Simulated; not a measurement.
**Band edges of KI (Fm-3m)**

```
CELL_PARAMETERS angstrom
0.00000 3.54596 3.54596
3.54596 0.00000 3.54596
3.54596 3.54596 0.00000
ATOMIC_POSITIONS crystal
K 0.00000 0.00000 0.00000
I 0.50000 0.50000 0.50000
```

Level of theory, where no other is named: r²SCAN, all-electron LAPW, scalar-relativistic. k mesh 6×6×6, fixed occupations, basis error target 1 meV/atom. The cell was relaxed by PAW under this functional.

Extrema are searched on a 10×10×10 mesh and refined by Newton steps; masses come from band slopes 0.005 Å⁻¹ away, 1/m* = (1/ħ²) d²E/dk², negative for holes (the finite step makes the lightest masses up to about 3 % heavy). k is in units of the reciprocal vectors.

Task: Where are the band edges, and is the gap direct?

Result: The valence maximum lies at Gamma (0.000, 0.000, 0.000) and the conduction minimum at Gamma (0.000, 0.000, 0.000), so the generalised Kohn-Sham gap of 4.584 eV is direct.

Task: What are the electron masses at the edge?

Result: The principal masses are 0.339, 0.339, 0.339 mₑ. One valley has a density-of-states mass (m₁m₂m₃)^(1/3) = 0.339; the direction-averaged conductivity mass 3/Σ(1/mᵢ) is 0.339 mₑ.

Task: Several bands lie at or near the hole edge, or its surface isn't an ellipsoid. What are the masses by direction?

Result: 

| direction | branch from the edge | its level at the point (eV from the edge) | m*/mₑ |
| --- | --- | --- | --- |
| 100 | 1 | 0.000 | -2.63 |
| 100 | 2 | 0.000 | -2.63 |
| 100 | 3 | 0.000 | -0.505 |
| 110 | 1 | 0.000 | -2.63 |
| 110 | 2 | 0.000 | -2.5 |
| 110 | 3 | 0.000 | -0.51 |
| 111 | 1 | 0.000 | -2.54 |
| 111 | 2 | 0.000 | -2.54 |
| 111 | 3 | 0.000 | -0.512 |
| 11-2 | 1 | 0.000 | -2.59 |
| 11-2 | 2 | 0.000 | -2.54 |
| 11-2 | 3 | 0.000 | -0.51 |

Task: Along the Cartesian direction 111 the conduction slope is 0.1125 eV·Å one step out. What is it four steps out, and what does that say?

Result: 0.4491 eV·Å, 3.991 times the first; a parabola would give 4, so the band is nearly parabolic here.

Task: What electronic dielectric constant and refractive index follow from the same bands (independent particles)?

Result: ε∞ = (2.98, 2.98, 2.98), so n ≈ √ε∞ = 1.73 (mean over directions) well under the gap and the normal reflectivity is ((n − 1)/(n + 1))² = 0.071. Local fields, left out here, lower ε∞ by several per cent.

Task: What gap does PAW give in the same cell?

Result: 4.582 eV, -2 meV from the LAPW value.

Task: Cells strained by ±0.5 % (all lengths, zz alone, equal engineering shears γ in yz, zx, xy; ions relaxed) give deformation potentials. How do the edge levels move, in eV per unit strain against the centre of the top valence set?

Result: 

| point | k | side | bands | level (eV) | d/dlnV | d/dε_zz | d/dγ | split/ε_zz | split/γ |
| --- | --- | --- | --- | --- | --- | --- | --- | --- | --- |
| Gamma | 0.00 0.00 0.00 | valence | 3 | 0.000 | 0.00 | 0.00 | 0.00* | 0.26 | 3.93 |
| Gamma | 0.00 0.00 0.00 | conduction | 1 | 4.584 | -2.54 | -2.54 | 0.00* | – | – |
| X | -0.50 0.00 -0.50 | valence | 2 | -0.367 | 0.57 | 0.04 | 0.00* | 1.13 | 3.66 |
| X | -0.50 0.00 -0.50 | conduction | 1 | 5.401 | 1.60 | 1.23 | 0.00* | – | – |
| X | -0.50 -0.50 0.00 | valence | 2 | -0.367 | 0.57 | 1.63 | 0.00* | 0.00 | 3.66 |
| X | -0.50 -0.50 0.00 | conduction | 1 | 5.401 | 1.60 | 2.35 | 0.00* | – | – |
| L | -0.50 0.00 0.00 | valence | 2 | -0.326 | 0.81 | 0.81 | -0.87 | 0.42 | 3.00 |
| L | -0.50 0.00 0.00 | conduction | 1 | 6.014 | -1.13 | -1.12 | -0.66 | – | – |
| L | -0.50 -0.50 -0.50 | valence | 2 | -0.326 | 0.81 | 0.81 | 2.60 | 0.42 | 0.00 |
| L | -0.50 -0.50 -0.50 | conduction | 1 | 6.014 | -1.13 | -1.12 | 1.97 | – | – |

For the triplet at Γ the single level moves against the pair by 3bε_zz and by 3√3 d (γ/2), so b = -0.09 eV and d = -1.51 eV.

Sets with another level within 0.15 eV are left out, since it mixes in under strain; the reference set stays in any case. Entries marked * vanish by symmetry to first order; what they show is the residue of the finite step. These cells use a basis error target of 0.5 meV/atom.

Keep in mind: no spin-orbit coupling on heavy atoms; semilocal gaps are low, and what follows the gap (onsets, screening, light masses) shifts with it; without spin-orbit coupling, bands that meet at the valence top are not the light and heavy holes of experiment; the frozen-core PAW files of the compared runs were fitted under PBE, their cores solved anew for this functional.

Cost: 12 timed runs behind this (inputs of 2 atoms) needed 7.3 to 45 s of wall time each (median 11 s), on one thread of Intel Xeon Platinum 8259CL (Skylake/Cascade Lake). Among them: r2SCAN band structure, 45 s. Launch command: `dft run input.yaml --threads 1 --pin off --max-ram 3072MiB --backend cpu --events-out ev --progress --plain --runs-dir out`. The hosts were shared with other jobs. The program was a development build.
